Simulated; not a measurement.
Ge2Pt, one structure, two calculations

Cell: an entry of the Crystallography Open Database (COD), its atoms then relaxed with PBE in this cell.

```cif
data_Ge2Pt
_symmetry_space_group_name_H-M 'Pnnm'
_symmetry_Int_Tables_number 58
_cell_length_a 5.7790
_cell_length_b 6.1970
_cell_length_c 2.9140
_cell_angle_alpha 90.000
_cell_angle_beta 90.000
_cell_angle_gamma 90.000
loop_
_atom_site_label
_atom_site_type_symbol
_atom_site_symmetry_multiplicity
_atom_site_Wyckoff_symbol
_atom_site_fract_x
_atom_site_fract_y
_atom_site_fract_z
Ge Ge 4 g 0.1657 0.6281 0.0000
Pt Pt 2 a 0.0000 0.0000 0.0000
```

One atom of each set is listed.

First run. All values are calculated (DFT, PBE, plane waves and PAW, scalar-relativistic, 420 eV cutoff, Γ-centred 8×8×16 k-points, Fermi–Dirac smearing 0.05 eV), not measured.

| site | V_zz (10²¹ V/m²) | η |
| --- | --- | --- |
| Ge | 9.64 | 0.61 |
| Pt | 15.15 | 0.42 |

Second run. The same atoms and settings, except that the functional is r2SCAN and the cutoff is 500 eV.

(1) What does the second run give?

Results:

(1) 

```csv
site,V_zz,η,change of V_zz
Ge,10.36,0.55,+0.72
Pt,18.00,0.35,+2.85
```

The largest change of V_zz is on Pt, from 15.15 to 18.00. In per cent, |V_zz| changes by +8 on Ge, +19 on Pt (all sites that start above 2).

With no gap above 0.1 eV, as in a metal, the gradients can converge slowly in k. Spin–orbit coupling is left out, which by the program's warning shifts gradients at and beside heavy atoms such as Pt by some per cent, and by up to a factor of two.
For the first run: At this cell the PBE pressure is 6 GPa, so with PBE the cell would grow if it were relaxed.
For the second run: With these PAW files V_zz is typically within 2 to 3 % of all-electron values, but misses above 10 % occur on Pt.

Cost: of two timed runs behind this (inputs of 6 atoms), the shorter took 51 s of wall time and the longer 58 s, on one thread of AMD EPYC 9R45 (Zen 5). Launch command: `dft run input.yaml --threads 1 --pin off --max-ram 3072MiB --backend cpu --events-out ev --progress --plain --runs-dir out`. The hosts were shared, so the times are rough. The program was a development build.
